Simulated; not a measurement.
Trial inputs on WN$_{2}$

All trials start from this input:

```yaml
crystal:
  lattice:
    - [1.4449992602, 0.8342707119, 5.46667]
    - [-1.4449992602, 0.8342707119, 5.46667]
    - [0.0, -1.6685414237, 5.46667]
  atoms:
    - { symbol: W, position: [0.0, 0.0, 0.0] }
    - { symbol: "N", position: [0.177, 0.177, 0.177] }
    - { symbol: "N", position: [0.823, 0.823, 0.823] }
basis:
  ecutwfc: 420
kpoints:
  mp_grid: { grid: [6, 6, 6] }
hamiltonian:
  xc: pbe
scf:
  occupations: { method: gaussian, width: 0.1 }
output:
  forces: true
  stress: true
  eigenvalues: true
```

Command:

```bash
dft run input.yaml --threads 1 --pin off --max-ram 1331MiB --backend cpu --events-out ev --progress --plain --runs-dir out
```

The run converges in 7 SCF iterations on 32 irreducible k-points: pressure -18.18 GPa, largest force 0.851 eV/Å, no gap.

Settings here are deliberately varied, not converged. Each trial's input is given as a difference from the reference's; energies are extrapolated to zero smearing where there is one, and pressure is positive in compression. Charged cells sit in a uniform background, and their pressures hang on that convention.

Trial 1:

```diff
 kpoints:
-  mp_grid: { grid: [6, 6, 6] }
+  mp_grid: { grid: [3, 3, 3] }
 scf:
-  occupations: { method: gaussian, width: 0.1 }
+  occupations: { method: fermi_dirac, width: 0.021 }
+  mixing: { beta: 0.075, preconditioner: none }
+  initial_density: { chi_scale: 0, normalization: atom }
+  max_iter: 58
 output:
+  populations: true
```

What happens?

The run converges in 9 SCF iterations on 6 irreducible k-points: energy 34.0 meV per atom below the reference, pressure -20.77 GPa, largest force 0.519 eV/Å, no gap.

Trial 2:

```diff
 kpoints:
-  mp_grid: { grid: [6, 6, 6] }
+  mp_grid: { grid: [3, 3, 3], shift: [0.25, 0.25, 0.25] }
 scf:
+  algorithm: direct_min
+  max_iter: 71
```

What does the program give?

The run converges in 5 SCF iterations on 10 irreducible k-points: energy 37.1 meV per atom below the reference, pressure -20.42 GPa, largest force 0.068 eV/Å, no gap.

Trial 3:

```diff
 crystal:
+  symmetry: { detect: false }
+total_charge: 2
 basis:
-  ecutwfc: 420
+  ecutwfc: 180
 kpoints:
-  mp_grid: { grid: [6, 6, 6] }
+  mp_grid: { kspacing: 0.85 }
 hamiltonian:
-  xc: pbe
+  xc: lda
 scf:
-  occupations: { method: gaussian, width: 0.1 }
+  occupations: { method: gaussian, width: 0.0068 }
+  n_extra_bands: 20
+  mixing: { globalisation: backtrack }
+  eigensolver: { mixed_precision: false }
+  max_iter: 61
```

How does this run end?

The run converges in 10 SCF iterations on 14 irreducible k-points: pressure -0.42 GPa (with the neutralising background of the charged cell) (unreliable at so low a cutoff), largest force 2.265 eV/Å (unreliable too), no gap. It warns that the cutoff lies under the recommended one, 420 eV for these potentials.

Trial 4 (origin moved):

```diff
 crystal:
   atoms:
-    - { symbol: W, position: [0.0, 0.0, 0.0] }
-    - { symbol: "N", position: [0.177, 0.177, 0.177] }
-    - { symbol: "N", position: [0.823, 0.823, 0.823] }
+    - { symbol: W, position: [0.537, 0.948, 0.74] }
+    - { symbol: "N", position: [0.714, 1.125, 0.917] }
+    - { symbol: "N", position: [1.36, 1.771, 1.563] }
+  symmetry: { detect: true }
 basis:
-  ecutwfc: 420
+  ecutwfc: "15 Ha"
 kpoints:
-  mp_grid: { grid: [6, 6, 6] }
+  mp_grid: { grid: [3, 3, 3] }
 hamiltonian:
-  xc: pbe
+  xc: blyp
+  hubbard: { sites: [{ species: W, l: d, u_eff: 3.0 }] }
 scf:
-  occupations: { method: gaussian, width: 0.1 }
+  occupations: { method: gaussian, width: "0.01 Ry" }
+  n_extra_bands: 2
+  mixing: { beta: 0.053, preconditioner: kerker }
+  max_iter: 94
```

How does this run end?

The run converges in 11 SCF iterations on 6 irreducible k-points: pressure -12.63 GPa, largest force 0.085 eV/Å, no gap. It warns that the cutoff lies under the recommended one, 420 eV for these potentials; that the count of filled bands differs between k-points. Under a U the state reached may not be the lowest. Forces of BLYP on these PAW sets can be off by 10 %.

Trial 5:

```diff
 kpoints:
-  mp_grid: { grid: [6, 6, 6] }
+  mp_grid: { grid: [5, 3, 5] }
```

How does this run end?

The run converges in 6 SCF iterations on 24 irreducible k-points: energy 54.9 meV per atom below the reference, pressure -19.94 GPa, largest force 0.778 eV/Å, no gap. It warns that the mesh lowers the symmetry.

Trial 6:

```diff
 scf:
-  occupations: { method: gaussian, width: 0.1 }
+  occupations: { method: fermi_dirac, width: "0.01 Ry" }
```

How does this run end?

The run converges in 7 SCF iterations on 32 irreducible k-points: energy 0.79 meV per atom below the reference, pressure -17.89 GPa, largest force 0.761 eV/Å, no gap.

Wall time of the runs with 3 atoms in the input: LDA single point, 2.9 s; PBE single point (5 runs), 2 to 3.5 s each; BLYP+U single point, 3.7 s. They ran on one thread (processor not recorded). The times give a sense of scale, and aren't a controlled comparison. The program was a development build.
